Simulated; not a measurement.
Predict the output of the script below (the DFT code, driven from Python).

`srmg2sb2_compress.py`:
```python
# -*- coding: utf-8 -*-
'''Cell of SrMg2Sb2 under pressure.'''

import warnings

import dft as az
import numpy as np
from pymatgen.core import Lattice, Structure
from pymatgen.io.ase import AseAtomsAdaptor

def edges_and_angles(cell):
    cell = np.asarray(cell)
    a, b, c = np.linalg.norm(cell, axis=1)
    cosines = cell[1] @ cell[2] / (b * c), cell[0] @ cell[2] / (a * c), cell[0] @ cell[1] / (a * b)
    return (a, b, c, *np.degrees(np.arccos(cosines)))


def main():
    warnings.simplefilter('ignore', az.DeckWarning)

    pmg_structure = Structure(
        Lattice([(4.7, 0.0, 0.0), (-2.35, 4.070319, 0.0), (0.0, 0.0, 7.83)]),
        ['Sr', 'Mg', 'Mg', 'Sb', 'Sb'],
        [
            (0.0, 0.0, 0.0),
            (1 / 3, 2 / 3, 0.6286),
            (2 / 3, 1 / 3, 0.3714),
            (1 / 3, 2 / 3, 0.2571),
            (2 / 3, 1 / 3, 0.7429),
        ],
    )
    srmg2sb2 = az.Crystal.from_ase(AseAtomsAdaptor.get_atoms(pmg_structure))

    base = (
        srmg2sb2.calculation()
        .functional(az.Functional.PBESOL)
        .kpoints(mesh=(6, 6, 4))
        .occupations('fixed')
    )

    # H = F + PV, with 1 GPa A^3 = 1/160.21766 eV
    rows = []
    for pressure in [-2, 0, 2, 5, 10]:
        outcome = base.relax(cell=True, pressure=pressure, max_steps=60).run(threads=1, pin='off')
        cell = outcome.lattice.cell_ang
        n_atoms = len(outcome.lattice.sites)
        volume = abs(np.linalg.det(cell)) / n_atoms
        enthalpy = outcome.report['free_energy_ev'] / n_atoms + pressure * volume / 160.21766
        rows.append((pressure, volume, enthalpy, *edges_and_angles(cell)))
        print(f'{pressure} GPa done: {volume:.4f} A^3/atom')

    print(' P (GPa)  V (A^3/atom)  H (eV/atom)     a       b       c')
    for row in rows:
        print('{:8.1f} {:12.4f} {:14.5f} {:7.4f} {:7.4f} {:7.4f}'.format(*row[:6]))
    p, v = np.array([row[0] for row in rows], float), np.array([row[1] for row in rows])
    print('mean bulk modulus between rows (GPa):', np.round(-np.diff(p) / np.diff(np.log(v)), 1))


if __name__ == '__main__':
    main()
```

Output of `python srmg2sb2_compress.py`:
```text
-2 GPa done: 31.2821 A^3/atom
0 GPa done: 29.5916 A^3/atom
2 GPa done: 28.3035 A^3/atom
5 GPa done: 26.7892 A^3/atom
10 GPa done: 24.9152 A^3/atom
 P (GPa)  V (A^3/atom)  H (eV/atom)     a       b       c
    -2.0      31.2821    -4027.64279  4.7752  4.7752  7.9205
     0.0      29.5916    -4027.26330  4.6962  4.6962  7.7466
     2.0      28.3035    -4026.90222  4.6346  4.6346  7.6078
     5.0      26.7892    -4026.38719  4.5595  4.5595  7.4400
    10.0      24.9152    -4025.58227  4.4644  4.4644  7.2173
mean bulk modulus between rows (GPa): [36.  44.9 54.6 68.9]
```

The volume falls from 31.28 Å³ an atom at -2 GPa to 24.92 at 10 GPa, by 20.4 %. Between -2 and 0 GPa, -V dP/dV is about 36 GPa, a mean over that step.

What to keep in mind:
- Total energies depend on the potentials; only differences at equal settings carry meaning.
- At a fixed pressure a relaxation lowers the enthalpy F + PV, while F alone can rise.
- The structure is a deposited one; some such entries were measured under pressure or heat, so a shift against it needn't be the functional's error alone.
- Symmetry holds the cell in this phase, whether or not it is the stable one at each pressure.
- It ran for 2.5 min on 1 thread of Arm Neoverse V1, with other jobs on the host, peak memory 0.59 GiB.
